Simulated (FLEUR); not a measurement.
Runs of FLEUR MaX-R8.1 (later development tree) on ScF3. The structure is cubic, space group Pm-3m (No. 221). The conventional cell has a = 4.012 Å, b = 4.012 Å, c = 4.012 Å, α = 90.00°, β = 90.00°, γ = 90.00°. Sc (site symmetry m-3m) is surrounded by 6 F at 2.01 Å. F (site symmetry 4/mmm) has 2 Sc at 2.01 Å as nearest neighbours. 

```tsv
task	level	k mesh	gmax	muffin-tin radii	lmax	max iterations	mixing factor	kmax	mesh quality	gap on the mesh (eV)
band structure	PBEsol	7 × 7 × 7	14.3 1/bohr	Sc 1.99, F 1.52 bohr	Sc 8, F 8	60	0.05	4.61 1/bohr	not flagged	6.31
single point	HSE06	3 × 3 × 3	14.3 1/bohr	Sc 1.99, F 1.52 bohr	Sc 8, F 8	30	0.05	4.61 1/bohr	coarse	9.02
band structure	LDA (von Barth-Hedin)	7 × 7 × 7	14.3 1/bohr	Sc 1.99, F 1.52 bohr	Sc 8, F 8	60	0.05	4.61 1/bohr	not flagged	6.23
band structure	LDA exchange alone (X-alpha)	7 × 7 × 7	14.3 1/bohr	Sc 1.99, F 1.52 bohr	Sc 8, F 8	60	0.05	4.61 1/bohr	not flagged	(a)
```

Alike in all rows: potentials or basis all-electron, FLAPW; no spin polarisation; cell as given; smearing fermi-dirac 0.05 eV.

Problem. Estimate the missing entries.

Solution. (a) 6.26.

Caveats: some runs use coarse meshes; core states are solved in the semilocal potential (some runs); an odd mesh through Γ misses points on the zone boundary, where band edges often lie (some runs).

The runs were made with more than one version of the program.

Run times: 4 timed runs behind this (inputs of 4 atoms) took 35 s to 6 min of wall time each, on 1 to 2 threads of various AMD EPYC and Intel Xeon processors. For example: Xalpha band structure, 35 s on one thread; PBEsol band structure, 61 s on one thread; HSE06 single point, 6 min on 2 threads. Each time covers all that its run computed. The hosts were shared with other jobs.
